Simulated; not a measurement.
Calculated gradients around a point defect for TiO2 with Hf replacing Ti

Defect: Hf replacing Ti, neutral cell, 36 atoms; a supercell of TiO2 (rutile type, P4_2/mnm) built from an entry of the Crystallography Open Database (COD), with the ions relaxed around the defect (PBE).

Space group Pmmm (No. 47); a = 6.4944, b = 6.4944, c = 8.8722 Å.

```
site  Wyckoff  site symmetry       x       y       z
  Hf       1a            mmm  0.0000  0.0000  0.0000
 Ti2       2q            mm2  0.0000  0.0000  0.3380
 Ti4       1f            mmm  0.5000  0.5000  0.0000
 Ti5       2t            mm2  0.5000  0.5000  0.3338
 Ti7       2s            mm2  0.5000  0.0000  0.1691
 Ti8       1d            mmm  0.5000  0.0000  0.5000
Ti10       2r            mm2  0.0000  0.5000  0.1687
Ti11       1g            mmm  0.0000  0.5000  0.5000
 O13       2i            2mm  0.3121  0.0000  0.0000
 O14       4w            .m.  0.3044  0.0000  0.3342
 O16       2k            2mm  0.8050  0.5000  0.0000
 O17       4x            .m.  0.8030  0.5000  0.3352
 O19       4v            m..  0.5000  0.3043  0.1666
 O20       2p            m2m  0.5000  0.3039  0.5000
 O22       4u            m..  0.0000  0.7983  0.1781
 O23       2n            m2m  0.0000  0.8033  0.5000
```

One atom of each set is listed.

Level of theory: DFT, PBE, plane waves and PAW, scalar-relativistic, 420 eV cutoff, Γ-centred 3×3×2 k-points, Fermi–Dirac smearing 0.01 eV.

V_zz is the principal component of the electric field gradient with the largest magnitude, η = (V_xx − V_yy)/V_zz and C_Q = eQV_zz/h.

Moments used: Q(177Hf) = 3365 mb; Q(17O) = -25.58 mb; Q(47Ti) = 302.0 mb.

The last gradient column comes from a run on the pure host: its own cell of 6 atoms at the same lattice, PBE, 7×7×11 k-points, ions relaxed with PBE. Small differences can come from the two k-meshes. Its pressure is 5 GPa.

Q: List the sites by distance from the defect with their parameters.

A: The run is not spin-polarised.

| site | atoms alike | distance (Å) | V_zz (10²¹ V/m²) | η | C_Q (MHz) | V_zz (η) in the pure host |
| --- | --- | --- | --- | --- | --- | --- |
| Hf | 1 | 0.00 | 17.98 | 0.12 | 1463 | Ti -1.99 (0.09) |
| O13 | 2 | 2.03 | -1.71 | 0.36 | 1.06 | 2.39 (1.00) |
| O22 | 4 | 2.05 | 2.44 | 0.63 | -1.51 | 2.39 (1.00) |
| Ti2 | 2 | 3.00 | 2.72 | 0.42 | 19.9 | -1.99 (0.09) |
| O16 | 2 | 3.49 | 2.29 | 0.87 | -1.42 | 2.39 (1.00) |
| O14 | 4 | 3.56 | -2.42 | 0.95 | 1.50 | 2.39 (1.00) |
| Ti10 | 2 | 3.58 | 2.04 | 0.02 | 14.9 | -1.99 (0.09) |
| Ti7 | 2 | 3.58 | -2.86 | 0.13 | -20.9 | -1.99 (0.09) |
| O19 | 4 | 4.08 | 2.38 | 0.94 | -1.47 | 2.39 (1.00) |
| Ti8 | 1 | 5.50 | -2.02 | 0.23 | -14.8 | -1.99 (0.09) |
| O20 | 2 | 5.84 | -2.56 | 0.94 | 1.58 | 2.39 (1.00) |

The nearest sites are listed, then the nearest (where missing) and the farthest of each element: 11 of 16 sites, with |V_zz| up to 2.73 on the others.

Against the pure host, among the host's own atoms, the gradient tensor moves most on Ti10 at 3.58 Å, by 2.08 along its most changed direction (V_zz from -1.99 to 2.04, now along another axis); on O20, the farthest listed (5.84 Å), it moves by 0.17. On O13, Ti2, O14, Ti10 and O20 the largest value lies along another axis than in the host, so the two V_zz can't be compared directly.

The impurity has 6 O at 2.03–2.05 Å.

The defect repeats with the cell of 36 atoms, so it feels its images. O16, Ti10, Ti7, O19, Ti8 and O20 lie about as near to a second image as to the first, so V_zz and η there (zeros too) aren't those beside a lone defect. The relaxation keeps the site symmetry mmm of the start, so the impurity can't leave its site; a start off the site could end lower. Without spin–orbit coupling the gradients at and beside Hf can be off by some per cent, at some sites by more. The cell keeps the host's lattice, and with the defect in it the PBE pressure is 10 GPa. Where η is near 1 the sign of V_zz means little.

Timing: of two timed runs behind this (inputs of 6 to 36 atoms), the shorter took 16 s of wall time and the longer 4.4 min, on one thread of Arm Neoverse V2. Launch command: `dft run input.yaml --threads 1 --pin off --max-ram 3072MiB --backend cpu --events-out ev --progress --plain --runs-dir out`. The machines were shared with other jobs. The program was a development build.
